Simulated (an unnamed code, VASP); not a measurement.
This is a calculation of Al2O3 for VASP 6.6.1.

File INCAR:

```
SYSTEM = Al2O3
PREC     = Accurate       ! precision mode
ENCUT    = 600            ! plane-wave cutoff, eV
EDIFF    = 1E-6           ! SCF threshold, eV
ISMEAR   = -1             ! smearing method
SIGMA    = 0.05           ! smearing width, eV
LREAL    = .False.        ! projectors in reciprocal space
LASPH    = .True.         ! aspherical terms in the spheres
NELM     = 100            ! most SCF steps
ALGO     = Normal         ! electronic algorithm
ISIF     = 3              ! what is computed and relaxed
LWAVE    = .False.        ! write WAVECAR
LCHARG   = .False.        ! write CHGCAR
GGA      = RE             ! functional
IBRION   = 2              ! ionic algorithm
NSW      = 60             ! ionic steps
EDIFFG   = -0.01          ! ionic threshold
```

Contents of KPOINTS:

```
regular mesh
0
Gamma
  7 7 7
  0 0 0
```

Contents of POSCAR:

```
Al2O3
1.0
    2.3988000139      1.3849478338      4.4627087000
   -2.3988000139      1.3849478338      4.4627087000
    0.0000000000     -2.7698956675      4.4627087000
Al O
4 6
Direct
    0.6931981500      0.6931981500      0.6931981500
    0.3068018500      0.3068018500      0.3068018500
    0.5000000000      0.5000000000      0.5000000000
    0.0000000000      0.0000000000      0.0000000000
    0.1079725200      0.3960377100      0.7203614700
    0.2796385300      0.8920274800      0.6039622900
    0.6039622900      0.2796385300      0.8920274800
    0.3960377100      0.7203614700      0.1079725200
    0.7203614700      0.1079725200      0.3960377100
    0.8920274800      0.6039622900      0.2796385300
```

Potentials or basis: VASP PAW PBE potentials, release 64 (Al, O).

Command:

```bash
$ cat potpaw_PBE.64/Al/POTCAR potpaw_PBE.64/O/POTCAR > POTCAR
$ mpirun -np 1 vasp_std > vasp.out
```

Question: Translate it to the unnamed code. Potentials there: unnamed-code PAW.

Answer: As run (the cutoff follows the program's own potentials):

File input.yaml:

```yaml
crystal:
  lattice:
    - [2.3988000139, 1.3849478338, 4.4627087]
    - [-2.3988000139, 1.3849478338, 4.4627087]
    - [0.0, -2.7698956675, 4.4627087]
  atoms:
    - { symbol: Al, position: [0.69319815, 0.69319815, 0.69319815] }
    - { symbol: Al, position: [0.30680185, 0.30680185, 0.30680185] }
    - { symbol: Al, position: [0.5, 0.5, 0.5] }
    - { symbol: Al, position: [0.0, 0.0, 0.0] }
    - { symbol: O, position: [0.10797252, 0.39603771, 0.72036147] }
    - { symbol: O, position: [0.27963853, 0.89202748, 0.60396229] }
    - { symbol: O, position: [0.60396229, 0.27963853, 0.89202748] }
    - { symbol: O, position: [0.39603771, 0.72036147, 0.10797252] }
    - { symbol: O, position: [0.72036147, 0.10797252, 0.39603771] }
    - { symbol: O, position: [0.89202748, 0.60396229, 0.27963853] }
hamiltonian:
  xc: revpbe
  pseudopotentials: { kind: paw }
kpoints:
  mp_grid: { grid: [7, 7, 7] }
scf:
  occupations: { method: fermi_dirac, width: 0.05 }
output:
  forces: true
  stress: true
  eigenvalues: true
relax:
  f_tol: 0.01
  max_steps: 40
  cell: { stress_tol: 0.05 }
```

Potentials or basis: unnamed-code PAW.

The run is started by

```bash
$ dft run input.yaml --threads 4 --pin off --max-ram 11264MiB --backend cpu --events-out ev --progress --plain --runs-dir out
```

Both were run:

|  | VASP | unnamed code | unnamed code less VASP |
| --- | --- | --- | --- |
| gap on the k mesh at the Fermi level, each at its own relaxed structure (eV) | 5.60 | 5.57 | -0.031 |
| relaxed volume (Å³/atom) | 9.35 | 9.38 | +0.032 |
| relaxed cell length with the largest relative difference (Å) | 5.349 | 5.357 | +0.0079 |
| energy change over the relaxation (meV/atom) | -15 | -17 | -2.2 |

Caveats: the PAW data sets were made with another functional, which shifts forces and pressure a little (VASP); an odd mesh through Γ misses points on the zone boundary, where band edges often lie (VASP); odd divisions of the mesh miss points on the zone boundary, where band edges often lie, so the gap on the mesh can be too wide (unnamed code); the plane-wave basis is chosen anew once the cell has moved, so the energies of steps on either side of that aren't comparable (unnamed code); the pressure holds a Pulay correction of +0.7 GPa for the finite cutoff (unnamed code); the PAW data sets come from PBE, with cores solved anew for the run's functional, which leaves a small shift of forces and pressure (unnamed code).

Run times:

|  | VASP | unnamed code |
| --- | --- | --- |
| wall time | not given | 36 s |
| run on | 1 core | 4 threads |
| processor | Intel Xeon Platinum 8175M (Skylake/Cascade Lake) | Arm Neoverse V1 |
| launch command | `mpirun -np 1 vasp_std > vasp.out` | `dft run input.yaml --threads 4 --pin off --max-ram 11264MiB --backend cpu --events-out ev --progress --plain --runs-dir out` |

Each time is that of a single run on a shared host, so it is rough. The unnamed code's time covers its whole relaxation, of 11 steps. The unnamed code was a development build. These times show the scale of the cost.
